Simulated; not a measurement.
Method: DFT PBE, scalar-relativistic, plane waves, PAW. Settings: cutoff 420 eV, Γ-centred meshes spaced at most about 0.3 Å⁻¹, and about 0.25 Å⁻¹ or finer for metals (2π included), Gaussian smearing. No spin polarisation in the final relaxations.

These are static total energies at zero pressure.

Two forms of Ta₃Sn were relaxed alike.

A. Space group Im-3m (No. 229), cubic, a = 5.595 Å. Ta is surrounded by 2 Sn at 2.80 Å and 4 Ta at 2.80 Å; Sn is surrounded by 6 Ta at 2.80 Å.

B. Space group R3m (No. 160), trigonal, a = 9.395 Å, c = 2.985 Å. Ta has 3 Sn at 2.88–3.03 Å, 6 Ta at 2.90–2.98 Å, 4 Ta at 3.37 Å and 1 Sn at 3.73 Å; around Sn lie 9 Ta at 2.88–3.03 Å, 2 Sn at 2.98 Å and 3 Ta at 3.73 Å.

Problem. Which is lower in energy, and by how much?

Solution. B is lower, by 1.08 eV/atom. A has space group Im-3m (No. 229), 21.9 Å³/atom and no gap on its mesh; B has space group R3m (No. 160), 19.0 Å³/atom and no gap. Counting all near atoms (those within 1.25 times the shortest distance at each site; a plus sign parts nearer from farther groups), A has Ta 6, Sn 6 and B has Ta 9+4, Sn 11. The denser one is the lower, and pressure would at first widen the difference. Even the lower one lies +0.07 eV/atom against the reference forms of the elements (uncorrected), so neither is stable at this level. Both come from invented guesses. A third cell relaxed alike, in Pm-3n (a cell as deposited in COD), lies 104 meV/atom below the lower of the two.

These runs have no spin–orbit coupling, which can matter for Ta. Cells relaxed within their symmetry can be saddle points.

Run times: 3 of the runs behind this (PBE cell relaxation; inputs of 4 to 8 atoms) took 17 s to 3.5 min of wall time each, on one thread of AMD EPYC 9R45 (Zen 5). Launch command: `dft run input.yaml --threads 1 --pin off --max-ram 2560MiB --backend cpu --events-out ev --progress --plain --runs-dir out`. The hosts were shared, and the program was a development build.
